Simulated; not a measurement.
**Notes on YbGeIr**

```
Yb Ge Ir
1.0
     6.72044    0.00000    0.00000
     0.00000    4.22149    0.00000
     0.00000    0.00000    7.58236
Yb Ge Ir
4 4 4
Direct
  0.99007 0.25000 0.68997
  0.50993 0.75000 0.18997
  0.49007 0.25000 0.81003
  0.00993 0.75000 0.31003
  0.21060 0.25000 0.11480
  0.28940 0.75000 0.61480
  0.71060 0.25000 0.38520
  0.78940 0.75000 0.88520
  0.33885 0.25000 0.43805
  0.16115 0.75000 0.93805
  0.83885 0.25000 0.06195
  0.66115 0.75000 0.56195
```

Method: PBE, no spin polarisation; PAW, plane waves to 420 eV, 3×5×3 Γ-centred mesh, fermi-dirac occupations (width 0.1 eV), atoms fixed.

(1) What is the formation energy?

(2) Is there a gap?

(3) Describe some of the short contacts.

(4) Which atom feels the largest force, and which way?

(5) Is the cell too large or too small?

Origin: a database entry at a rescaled volume. Caveats: no spin polarisation, so a magnetic state may lie lower; the k mesh is coarse if the cell is a metal; f levels without a U or exact exchange are poorly placed.

Run time, from a saved density: 7.5 min on 1 thread of Arm Neoverse N1, with other jobs on the host, peak memory 1.2 GiB. The time holds forces, stress, Bader, DOS, bands, ELF.

Answers

(1) -0.72 eV an atom against the elements' usual phases (free molecules for gases, crystals otherwise, with no correction for O₂ or N₂), so it is bound against them; other compounds may still compete. Relaxing would lower it.

(2) It is a metal, with about 11 states/eV a cell as the mean within 0.25 eV of the Fermi level, mostly Yb f (43 %), Ir d (20 %) and Ge p (16 %).

(3) Ge–Ir at 2.52 Å: least valence density 0.49 e/Å³ and ELF 0.42 there. Yb–Ge at 2.91 Å: least valence density 0.19 e/Å³ and ELF 0.10 there. Yb–Ir at 3.00 Å: least valence density 0.23 e/Å³ and ELF 0.19 there. These are pseudo-fields; inside the PAW spheres they differ from the all-electron ones.

(4) The largest is on Yb1 (and as large on other atoms): 0.30 eV/Å, components (-0.02, 0.00, -0.30). It makes 118° with the line to a nearest neighbour, Ge8 at 2.91 Å.

(5) The pressure is 5.8 GPa (compression positive), so with the atoms held at these fractions the cell would first expand. The principal stresses 3.7, 5.7, 8.0 GPa differ, so its shape would change too.
